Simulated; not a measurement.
Here is a calculation.

input.yaml

```yaml
crystal:
  lattice:
    - [4.1681106533, 0.0, 0.0]
    - [-2.0840553266, 3.6096897115, 0.0]
    - [0.0, 0.0, 6.83999007]
  atoms:
    - { symbol: In, position: [0.3333333333, 0.6666666667, 0.00019625] }
    - { symbol: In, position: [0.6666666667, 0.3333333333, 0.50019625] }
    - { symbol: P, position: [0.3333333333, 0.6666666667, 0.37480475] }
    - { symbol: P, position: [0.6666666667, 0.3333333333, 0.87480475] }
hamiltonian:
  xc: lda
  pseudopotentials: { kind: paw }
kpoints:
  mp_grid: { grid: [6, 6, 4] }
scf:
  occupations: { method: fixed }
output:
  forces: true
  stress: true
elastic:
  mode: relaxed_ion
  stencil: two_point
```

Potentials or basis: built-in PAW.

The run is started by

```console
$ dft run input.yaml --threads 2 --pin off --max-ram 5120MiB --backend cpu --events-out ev --progress --plain --runs-dir out
```

Problem. Estimate the Voigt bulk modulus.

Solution. 59 GPa.

Problem. Predict the band gap on the k mesh.

Solution. 0.42 eV, direct.

Problem. What does it give for the pressure?

Solution. -2.6 GPa.

Elastic tensor in Voigt notation (GPa, in the Cartesian axes of the cell as first typed):
```
107  40  28   0   0   0
 40 107  28   0   0   0
 28  28 123   0   0   0
  0   0   0  28   0   0
  0   0   0   0  28   0
  0   0   0   0   0  34
```

Caveat: spin-orbit coupling is left out, which moves the levels of the heavy elements; the PAW data sets come from PBE, with cores solved anew for the run's functional, which leaves a small shift of forces and pressure. As with any semilocal functional, this LDA gap is likely too small.

Time and hardware: the LDA elastic-constant run behind this (4 atoms in its input) took 3.1 min of wall time on 2 threads of Intel Xeon at 2.5 GHz (Skylake/Cascade Lake), with a peak memory of 0.42 GiB. The host was shared, so the time is rough. The program was a development build.
